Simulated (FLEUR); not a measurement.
# SnSe (Fm-3m) in FLEUR: a series of runs

One crystal, SnSe, is run at these levels: PBE; tasks: single point.

Everything below comes from runs of FLEUR MaX-R8.1 (later development tree). Logs are shortened: lines on timing, memory, paths and dates and some standing lists are left out, and cuts for length are marked.

### 1 The structure

It takes space group Fm-3m (No. 225, cubic). The conventional cell has a = 6.020 Å, b = 6.020 Å, c = 6.020 Å, α = 90.00°, β = 90.00°, γ = 90.00°. Sn (site symmetry m-3m) has 6 Se at 3.01 Å as nearest neighbours. Se (site symmetry m-3m) is surrounded by 6 Sn at 3.01 Å.

Measurements of this composition are mostly on another form, of space group No. 62.

### 2 Single point, PBE

Contents of inp.xml:

```xml
<?xml version="1.0" encoding="UTF-8" standalone="no"?>
<fleurInput fleurInputVersion="0.39">
   <comment>
      SnSe                                                                                                
   </comment>
   <calculationSetup>
      <cutoffs Kmax="4.1" Gmax="12.7" GmaxXC="12.7" numbands="0"/>
      <scfLoop itmax="60" minDistance="0.00001" maxIterBroyd="15" imix="Anderson" alpha="0.05" precondParam="0.0" spinf="2.0" sdNocoIR="T"/>
      <coreElectrons ctail="T" frcor="F" kcrel="0" coretail_lmax="0"/>
      <xcFunctional name="pbe" relativisticCorrections="F"/>
      <magnetism jspins="1"/>
      <soc l_soc="F" theta="0.0" phi="0.0" spav="F"/>
      <expertModes spex="0" secvar="F"/>
      <geometryOptimization l_f="T" forcealpha="1.0" forcemix="BFGS" epsdisp="0.0005" epsforce="0.0002"/>
      <ldaU l_linMix="F" mixParam="0.05" spinf="1.0"/>
   </calculationSetup>
   <cell>
      <bzIntegration valenceElectrons="38.0" mode="hist" fermiSmearingEnergy="0.00183747">
         <kPointListSelection listName="default-1"/>
         <!-- k-points included here -->
         <xi:include xmlns:xi="http://www.w3.org/2001/XInclude" href="kpts.xml"> </xi:include>
      </bzIntegration>
      <!-- symmetry operations included here -->
      <xi:include xmlns:xi="http://www.w3.org/2001/XInclude" href="sym.xml"> </xi:include>
      <bulkLattice scale="1.0">
         <bravaisMatrix>
            <row-1>    0.0000000000000000     5.6880756350459993     5.6880756350459993</row-1>
            <row-2>    5.6880756350459993     0.0000000000000000     5.6880756350459993</row-2>
            <row-3>    5.6880756350459993     5.6880756350459993     0.0000000000000000</row-3>
         </bravaisMatrix>
      </bulkLattice>
   </cell>
   <atomSpecies>
      <species name="Tin (Sn)" element="Sn" atomicNumber="50">
         <mtSphere radius="2.63" gridPoints="879" logIncrement="0.015"/>
         <atomicCutoffs lmax="11" lnonsphr="8"/>
         <electronConfig flipSpins="F">
            <coreConfig>(1s1/2) (2s1/2) (2p1/2) (2p3/2) (3s1/2) (3p1/2) (3p3/2) (3d3/2) (3d5/2)</coreConfig>
            <valenceConfig>(4s1/2) (4p1/2) (4p3/2) (5s1/2) (4d3/2) (4d5/2) (5p1/2) (5p3/2)</valenceConfig>
            <stateOccupation state="(5p1/2)" spinUp="0.333333" spinDown="0.333333"/>
            <stateOccupation state="(5p3/2)" spinUp="0.666667" spinDown="0.666667"/>
         </electronConfig>
         <energyParameters s="5" p="5" d="4" f="4"/>
         <lo type="SCLO" l="0" n="4" eDeriv="0"/>
         <lo type="SCLO" l="1" n="4" eDeriv="0"/>
         <lo type="SCLO" l="1" n="4" eDeriv="1"/>
         <lo type="SCLO" l="2" n="4" eDeriv="2"/>
         <lo type="SCLO" l="3" n="4" eDeriv="2"/>
      </species>
      <species name="Selenium (Se)" element="Se" atomicNumber="34">
         <mtSphere radius="2.48" gridPoints="847" logIncrement="0.015"/>
         <atomicCutoffs lmax="10" lnonsphr="8"/>
         <electronConfig flipSpins="F">
            <coreConfig>(1s1/2) (2s1/2) (2p1/2) (2p3/2) (3s1/2) (3p1/2) (3p3/2)</coreConfig>
            <valenceConfig>(3d3/2) (3d5/2) (4s1/2) (4p1/2) (4p3/2)</valenceConfig>
            <stateOccupation state="(4p1/2)" spinUp="0.666667" spinDown="0.666667"/>
            <stateOccupation state="(4p3/2)" spinUp="1.333333" spinDown="1.333333"/>
         </electronConfig>
         <energyParameters s="4" p="4" d="4" f="4"/>
         <lo type="SCLO" l="2" n="3" eDeriv="0"/>
         <lo type="SCLO" l="0" n="4" eDeriv="2"/>
         <lo type="SCLO" l="1" n="4" eDeriv="2"/>
         <lo type="SCLO" l="3" n="4" eDeriv="2"/>
      </species>
   </atomSpecies>
   <atomGroups>
      <atomGroup species="Tin (Sn)">
         <relPos label="                   1">.0000000000 .0000000000 .0000000000</relPos>
         <force calculate="T" relaxXYZ="TTT"/>
      </atomGroup>
      <atomGroup species="Selenium (Se)">
         <relPos label="                   2">1.000/2.000 1.000/2.000 1.000/2.000</relPos>
         <force calculate="T" relaxXYZ="TTT"/>
      </atomGroup>
   </atomGroups>
   <output dos="F" band="F" slice="F">
      <checks vchk="F" cdinf="F"/>
      <bandDOS minEnergy="-.5*Htr" maxEnergy="0.5*Htr" sigma="0.015" storeEVData="T"/>
      <vacuumDOS vacdos="F" integ="F" star="F" nstars="0" locx1="0.0" locy1="0.0" locx2="0.0" locy2="0.0" nstm="0" tworkf="0.0"/>
      <unfoldingBand unfoldBand="F" supercellX="1" supercellY="1" supercellZ="1"/>
      <plotting iplot="0" polar="F">
         <plot TwoD="T" vec1="  1.0  0.0  0.0" vec2="  0.0  1.0  0.0" vec3="  0.0  0.0  1.0" zero="  0.0  0.0  0.0" file="plot"/>
      </plotting>
      <chargeDensitySlicing numkpt="0" minEigenval="0.0" maxEigenval="0.0" nnne="0" pallst="F"/>
      <specialOutput eonly="F"/>
      <moessbauerParams electricFieldGradient="T" isomerShift="T" coreHyperfine="T" valenceHyperfine="T"/>
      <magneticCircularDichroism mcd="F" energyLo="-10.0" energyUp="0.0"/>
   </output>
  <!-- We include the file relax.xml here to enable relaxations (see documentation) -->
  <xi:include xmlns:xi="http://www.w3.org/2001/XInclude" href="relax.xml"> <xi:fallback/> </xi:include>
</fleurInput>
```

Contents of crystal.txt:

```
SnSe
&input cartesian=F /
0.0000000000  3.0100000000  3.0100000000
3.0100000000  0.0000000000  3.0100000000
3.0100000000  3.0100000000  0.0000000000
1.8897261246
1.0 1.0 1.0

2
50 0.0000000000  0.0000000000  0.0000000000
34 0.5000000000  0.5000000000  0.5000000000

&kpt div1=8 div2=8 div3=8 gamma=T /
```

Potentials or basis: all-electron, FLAPW.

On the command line:

```bash
> inpgen -f crystal.txt -profile fastHighL
> # inp.xml edited to the form shown
> fleur_MPI
```

Standard output:

```text
Welcome to FLEUR        (www.flapw.de)
      MaX-Release 8.1          (www.max-centre.eu)

 ========== k-point set info ==========
 Selected k-point list: default-1
 k-point list type: mesh
 8 x 8 x 8
 Number of k points: 29

 ------------Calculation Setup---------------------------
 Number of MPI-tasks      :            1
 Number of PE/node        :            1
 Number of OMP-threads    :            1
 Most efficient MPI parallelization for:
           1          29
 Additional eigenvalue parallelization possible
 Number of basis functions:          514
 Approximate size of matrices (H+S) per k-point:         0.004 GB
 --------------------------------------------------------
 Iteration:     1   Distance:       4.88363546 me/bohr^3
 Iteration:     2   Distance:       4.40115383 me/bohr^3
 Iteration:     3   Distance:       2.27319586 me/bohr^3
 Iteration:     4   Distance:       1.02240149 me/bohr^3
 Iteration:     5   Distance:       0.70524236 me/bohr^3
 Iteration:     6   Distance:       0.09111446 me/bohr^3
 Iteration:     7   Distance:       0.08746261 me/bohr^3
 Iteration:     8   Distance:       0.02585951 me/bohr^3
 Iteration:     9   Distance:       0.00464272 me/bohr^3
 Iteration:    10   Distance:       0.00586531 me/bohr^3
 Iteration:    11   Distance:       0.00068189 me/bohr^3
 Iteration:    12   Distance:       0.00034438 me/bohr^3
 Iteration:    13   Distance:       0.00005813 me/bohr^3
 Iteration:    14   Distance:       0.00000713 me/bohr^3

 ********************************************************************
 Run finished successfully
 Stop message:
   Structural relaxation: Done
 ********************************************************************
```

out.xml (last iteration):

```text
<iteration numberForCurrentRun="   15" overallNumber="   15">
         <energyParameters units="Htr">
            <atomicEP atomType="1" spin="1" branch="5s" branchLowest="-4.53" branchHighest="0.66" value="-0.0403459232"/>
            <atomicEP atomType="1" spin="1" branch="5p" branchLowest="-2.90" branchHighest="1.28" value="0.1831594271"/>
            <atomicEP atomType="1" spin="1" branch="4d" branchLowest="-16.99" branchHighest="-0.53" value="-0.5477734680"/>
            <atomicEP atomType="1" spin="1" branch="4f" branchLowest="-9.99" branchHighest="1.77" value="0.5390954197"/>
            <loAtomicEP atomType="1" spin="1" branch="4s" branchLowest="-30.65" branchHighest="-4.53" value="-4.5313367393"/>
            <loAtomicEP atomType="1" spin="1" branch="4p" branchLowest="-25.27" branchHighest="-2.90" value="-2.9145814441"/>
            <loAtomicEP atomType="1" spin="1" branch="4p" branchLowest="-25.27" branchHighest="-2.90" value="-2.9145814441"/>
            <loAtomicEP atomType="1" spin="1" branch="4d" branchLowest="-16.99" branchHighest="-0.53" value="-0.5604943015"/>
            <loAtomicEP atomType="1" spin="1" branch="4f" branchLowest="-9.99" branchHighest="1.77" value="0.5390968938"/>
            <atomicEP atomType="2" spin="1" branch="4s" branchLowest="-7.41" branchHighest="0.15" value="-0.2436454868"/>
            <atomicEP atomType="2" spin="1" branch="4p" branchLowest="-5.18" branchHighest="0.78" value="0.1115023001"/>
            <atomicEP atomType="2" spin="1" branch="4d" branchLowest="-1.51" branchHighest="1.87" value="0.3989750300"/>
            <atomicEP atomType="2" spin="1" branch="4f" branchLowest="-9.99" branchHighest="2.78" value="0.5687366370"/>
            <loAtomicEP atomType="2" spin="1" branch="3d" branchLowest="-9.99" branchHighest="-1.51" value="-1.5156952270"/>
            <loAtomicEP atomType="2" spin="1" branch="4s" branchLowest="-7.41" branchHighest="0.15" value="-0.2436454868"/>
            <loAtomicEP atomType="2" spin="1" branch="4p" branchLowest="-5.18" branchHighest="0.78" value="0.1081378583"/>
            <loAtomicEP atomType="2" spin="1" branch="4f" branchLowest="-9.99" branchHighest="2.78" value="0.5687393066"/>
         </energyParameters>
         <eigenvalues>
            <eigenvaluesAt spin="1" ikpt="1" k_x="0.00000000" k_y="0.00000000" k_z="0.00000000">
                      -4.5313354914       -2.9061237612       -2.9061237612       -2.9061237612       -1.5177837975
                      -1.5177837975       -1.5177251556       -1.5177251556       -1.5177251556       -0.5626455725
                      -0.5626455725       -0.5626455725       -0.5625492912       -0.5625492912       -0.2777160676
                       0.0456783594        0.1514289186        0.1514289186        0.1514289186        0.3905888784
                       0.3905888784        0.3905888784        0.4480395515        0.4480395515        0.4480395515
                       0.5327988768        0.5327988768        0.5343184472        0.5742599076        0.9932657443
            </eigenvaluesAt>
            <eigenvaluesAt spin="1" ikpt="2" k_x="0.00000000" k_y="0.00000000" k_z="0.12500000">
                      -4.5313354892       -2.9061240260       -2.9061237771       -2.9061237771       -1.5177852546
                      -1.5177852546       -1.5177279943       -1.5177269389       -1.5177269389       -0.5626330942
                      -0.5626308781       -0.5626308781       -0.5625412129       -0.5625412129       -0.2737098398
                       0.0243629171        0.1521515705        0.1521515705        0.1682956523        0.3586487735
                       0.3638317941        0.3638317941        0.4473780756        0.4616314245        0.4616314245
                       0.5705055833        0.5705055833        0.5773291487        0.6082049602        0.9178148802
            </eigenvaluesAt>
            <eigenvaluesAt spin="1" ikpt="3" k_x="0.00000000" k_y="0.00000000" k_z="0.25000000">
[... 39 lines left out ...]
            <state n="1" l="0" j="0.5" energy="-458.9674313991" weight="1.0000000000"/>
            <state n="2" l="0" j="0.5" energy="-58.6004538734" weight="1.0000000000"/>
            <state n="2" l="1" j="0.5" energy="-52.5241755306" weight="1.0000000000"/>
            <state n="2" l="1" j="1.5" energy="-50.9894972976" weight="2.0000000000"/>
            <state n="3" l="0" j="0.5" energy="-7.4092806133" weight="1.0000000000"/>
            <state n="3" l="1" j="0.5" energy="-5.3316431778" weight="1.0000000000"/>
            <state n="3" l="1" j="1.5" energy="-5.1159148098" weight="2.0000000000"/>
         </coreStates>
         <allElectronCharges>
            <spinDependentCharge spin="1" total="84.0000000" interstitial="3.3247719" mtSpheres="80.6752281"/>
            <totalCharge value="83.9999999976"/>
         </allElectronCharges>
         <moessbauerParams unitsHFF="kG" unitsIS="e/bohr^3" unitsEFG="Htr/bohr^2">
            <coreIsomerShift atomType="1" isTotal="193625.85184">
               <shell n="1" l="0" isomerShift="169345.53079"/>
               <shell n="2" l="0" isomerShift="19846.85825"/>
               <shell n="2" l="1" isomerShift="477.90774"/>
               <shell n="3" l="0" isomerShift="3855.31752"/>
               <shell n="3" l="1" isomerShift="100.23753"/>
               <shell n="3" l="2" isomerShift="0.00002"/>
            </coreIsomerShift>
            <coreIsomerShift atomType="2" isTotal="39978.15451">
               <shell n="1" l="0" isomerShift="35696.08913"/>
               <shell n="2" l="0" isomerShift="3660.64255"/>
               <shell n="2" l="1" isomerShift="36.86693"/>
               <shell n="3" l="0" isomerShift="578.67505"/>
               <shell n="3" l="1" isomerShift="5.88086"/>
            </coreIsomerShift>
            <isomerShift atomType="1" nucleusRadius="0.0001161" averageDensity="194485.36798"/>
            <isomerShift atomType="2" nucleusRadius="0.0001013" averageDensity="40034.57059"/>
            <electricFieldGradient atomType="1" VXX="0.00000" VYY="0.00000" VZZ="0.00000" asymParam="0.00000">
            </electricFieldGradient>
            <electricFieldGradient atomType="2" VXX="0.00000" VYY="0.00000" VZZ="0.00000" asymParam="0.00000">
            </electricFieldGradient>
         </moessbauerParams>
         <totalEnergy                                    value="    -8609.3568781170" units="Htr">
            <sumOfEigenvalues                            value="    -5136.5722641822">
               <coreElectrons value="-5089.5321337356"/>
               <valenceElectrons value="-47.0401304466"/>
            </sumOfEigenvalues>
            <densityCoulombPotentialIntegral value="-13800.0701503304"/>
            <densityEffectivePotentialIntegral value="-14130.4340157577"/>
            <chargeDenXCDenIntegral value="-253.3950110312"/>
            <FockExchangeEnergyValence value="0.0000000000"/>
            <FockExchangeEnergyCore value="0.0000000000"/>
            <atomTypeDependentContributions atomType="1">
               <electronNucleiInteractionDifferentMTs value="7485.0301763408"/>
               <MadelungTerm value="-23.6255285264"/>
            </atomTypeDependentContributions>
            <atomTypeDependentContributions atomType="2">
               <electronNucleiInteractionDifferentMTs value="2927.7889369874"/>
               <MadelungTerm value="-13.3439016415"/>
            </atomTypeDependentContributions>
            <tkbTimesEntropy value="0.0000016907"/>
            <freeEnergy value="-8609.3568798077"/>
            <extrapolationTo0K value="-8609.3568789623"/>
         </totalEnergy>
         <totalForcesOnRepresentativeAtoms units="Htr/bohr">
            <forceTotal atomType="1" x="0.000000" y="0.000000" z="0.000000" F_x="0.00000000" F_y="0.00000000" F_z="0.00000000"/>
            <forceTotal atomType="2" x="5.688076" y="5.688076" z="5.688076" F_x="0.00000000" F_y="0.00000000" F_z="0.00000000"/>
         </totalForcesOnRepresentativeAtoms>
      </iteration>
```

Wall time 70 s (1 thread of Arm Neoverse V1, shared host); peak memory 0.07 GiB.

What came out:

- Free energy: -234272.5354 eV
- Band gap on the k mesh: 0.58 eV, direct
- Valence electrons inside the program's atomic spheres: Sn 20.01; Se 14.66 (radii Sn 2.63, Se 2.48 bohr)

Core levels (eV from the Fermi level):
```tsv
atom	levels
1 Sn	1s1/2 -28991.8, 2s1/2 -4372.2, 2p1/2 -4083.7, 2p3/2 -3853.0, 3s1/2 -840.6, 3p1/2 -723.4, 3p3/2 -681.3, 3d3/2 -474.3, 3d5/2 -465.6
2 Se	1s1/2 -12495.7, 2s1/2 -1601.2, 2p1/2 -1435.8, 2p3/2 -1394.1, 3s1/2 -208.2, 3p1/2 -151.7, 3p3/2 -145.8
```

Caveat: spin-orbit coupling is left out, which moves the levels of the heavy elements. A k mesh can miss the band edges.

### 3 Single point, PBE (atoms moved at random, drawn with an rms of 0.05 Å)

inp.xml: that of step 2 with these lines changed.

```diff
@@ -50,3 +50,3 @@
       <species name="Selenium (Se)" element="Se" atomicNumber="34">
-         <mtSphere radius="2.48" gridPoints="847" logIncrement="0.015"/>
+         <mtSphere radius="2.48" gridPoints="829" logIncrement="0.015"/>
          <atomicCutoffs lmax="10" lnonsphr="8"/>
@@ -67,3 +67,3 @@
       <atomGroup species="Tin (Sn)">
-         <relPos label="                   1">.0000000000 .0000000000 .0000000000</relPos>
+         <relPos label="                   1">-.0184030000 .0023140000 .0063990000</relPos>
          <force calculate="T" relaxXYZ="TTT"/>
@@ -71,3 +71,3 @@
       <atomGroup species="Selenium (Se)">
-         <relPos label="                   2">1.000/2.000 1.000/2.000 1.000/2.000</relPos>
+         <relPos label="                   2">.4963780000 -.4948890000 -.4963750000</relPos>
          <force calculate="T" relaxXYZ="TTT"/>
```

crystal.txt: that of step 2 with these lines changed.

```diff
@@ -9,4 +9,4 @@
 2
-50 0.0000000000  0.0000000000  0.0000000000
-34 0.5000000000  0.5000000000  0.5000000000
+50 -0.0184030000  0.0023140000  0.0063990000
+34 0.4963780000  0.5051110000  0.5036250000
```

Potentials or basis: all-electron, FLAPW.

On the command line:

```bash
> inpgen -f crystal.txt -profile fastHighL
> # inp.xml edited to the form shown
> fleur_MPI
```

It took 27 min on 1 thread of Arm Neoverse V1, shared host; peak memory 0.29 GiB.

Results (log left out):

```yaml
Free_energy: -234272.5352 eV
Largest_force: 0.008 eV/Å
Band_gap_on_the_k_mesh: 0.58 eV, direct
Valence_electrons_inside_the_program's_atomic_spheres: Sn 20.01; Se 14.67 (radii Sn 2.63, Se 2.48 bohr)
```

Forces in eV/Å, atoms in the order of the input:
```
Sn   0.000  0.005  0.007
Se   0.000 -0.005 -0.007
```

Levels at points of the mesh, in eV from the valence-band top:
| k point | band 15 | band 16 | band 17 | band 18 | band 19 | band 20 | band 21 | band 22 | band 23 | band 24 |
| --- | --- | --- | --- | --- | --- | --- | --- | --- | --- | --- |
| (0.00, 0.00, 0.00) | -13.88 | -5.07 | -2.20 | -2.19 | -2.19 | 4.28 | 4.28 | 4.32 | 5.88 | 5.91 |
| (0.00, 0.00, 0.50) | -12.94 | -8.05 | -1.96 | -1.96 | 0.00 | 0.58 | 1.26 | 1.27 | 8.25 | 10.13 |
| (0.00, 0.50, 0.00) | -12.94 | -8.05 | -1.96 | -1.96 | 0.00 | 0.58 | 1.26 | 1.27 | 8.25 | 10.13 |
| (0.00, 0.50, 0.50) | -12.67 | -6.01 | -5.47 | -3.64 | -3.63 | 3.00 | 5.35 | 5.38 | 5.96 | 10.50 |
| (0.50, 0.00, 0.00) | -12.95 | -8.04 | -1.97 | -1.95 | -0.03 | 0.60 | 1.25 | 1.27 | 8.24 | 10.15 |
| (0.50, 0.00, 0.50) | -12.67 | -6.04 | -5.44 | -3.64 | -3.64 | 3.01 | 5.36 | 5.37 | 5.97 | 10.50 |
| (0.50, 0.50, 0.00) | -12.67 | -6.07 | -5.41 | -3.64 | -3.64 | 3.02 | 5.35 | 5.36 | 5.97 | 10.50 |
| (0.50, 0.50, 0.50) | -12.95 | -8.04 | -1.97 | -1.95 | -0.03 | 0.60 | 1.25 | 1.27 | 8.24 | 10.15 |

Core levels (eV from the Fermi level):
```csv
atom,levels
1 Sn,"1s1/2 -28991.8, 2s1/2 -4372.2, 2p1/2 -4083.7, 2p3/2 -3853.0, 3s1/2 -840.6, 3p1/2 -723.4, 3p3/2 -681.3, 3d3/2 -474.3, 3d5/2 -465.6"
2 Se,"1s1/2 -12495.7, 2s1/2 -1601.2, 2p1/2 -1435.8, 2p3/2 -1394.1, 3s1/2 -208.2, 3p1/2 -151.7, 3p3/2 -145.8"
```

Caveat: spin-orbit coupling is left out, which moves the levels of the heavy elements. A k mesh can miss the band edges.
